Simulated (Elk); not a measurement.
# Ga: a single-point run

Aim: a sound single-point run of Ga.

Computed with Elk 11.2.3 with local patches (DFT, LDA (Perdew-Wang), all-electron APW+lo, Dirac cores, scalar-relativistic bands, unless a step's input says otherwise).

## Step 1: The structure to begin with

The structure is tetragonal, space group I4/mmm (No. 139). Conventional cell: a = 2.769 Å, b = 2.769 Å, c = 4.622 Å, α = 90.00°, β = 90.00°, γ = 90.00°. Ga (site symmetry 4/mmm) is surrounded by 12 Ga at 2.77 to 3.03 Å.

Structure file:

```cif
data_structure
_symmetry_space_group_name_H-M 'P 1'
_symmetry_Int_Tables_number 1
_cell_length_a 3.0290
_cell_length_b 3.0290
_cell_length_c 3.0290
_cell_angle_alpha 125.607
_cell_angle_beta 125.607
_cell_angle_gamma 80.536
_cell_volume 17.72
loop_
_atom_site_label
_atom_site_type_symbol
_atom_site_fract_x
_atom_site_fract_y
_atom_site_fract_z
_atom_site_occupancy
Ga1 Ga 0.00000 0.00000 0.00000 1
```

## Step 2: The run

Input file elk.in:

```
tasks
  0
  110
  115

xctype
  3

rgkmax
  6

gmaxvr
  16

lmaxapw
  10

lmaxo
  8

lmaxi
  2

nrmtscf
  1.5

nempty
  6

epspot
  1e-07

epsengy
  1e-05

maxscl
  50

swidth
  0.0005

stype
  3

lradstp
  4

mixtype
  3

hmaxvr
  6

tforce
  .true.

sppath
  './'

avec
  -2.61613442733 2.61613442733 4.36758006369
  2.61613442733 -2.61613442733 4.36758006369
  2.61613442733 2.61613442733 -4.36758006369

atoms
  1
  'Ga.in'
  1
  0.000000000000 0.000000000000 0.000000000000   0.000 0.000 0.000

ngridk
  1 1 1
```

The species files are Elk's own, with the muffin-tin radius (rmt) typed in their fifth line:

```
Ga.in: 0.359211E-06    2.4000    55.5610    500    : rminsp, rmt, rmaxsp, nrmt
```

The run is started by

```sh
OMP_NUM_THREADS=1 elk
```

What happens when this is run?

The program finished normally, with warnings (gndstate, wrtlin). Its log warns: «: core states of species 1 leak from the muffin-tin :   0.7839382743E-03»

The zone is sampled at a single point, which suits only large cells or molecules.

As a rule, use a mesh suited to the cell.

Time and hardware: of two timed runs behind this, the shorter took 4.1 s of wall time and the longer 11 s, on one thread of Arm Neoverse N1. The hosts were shared, so the times are rough.
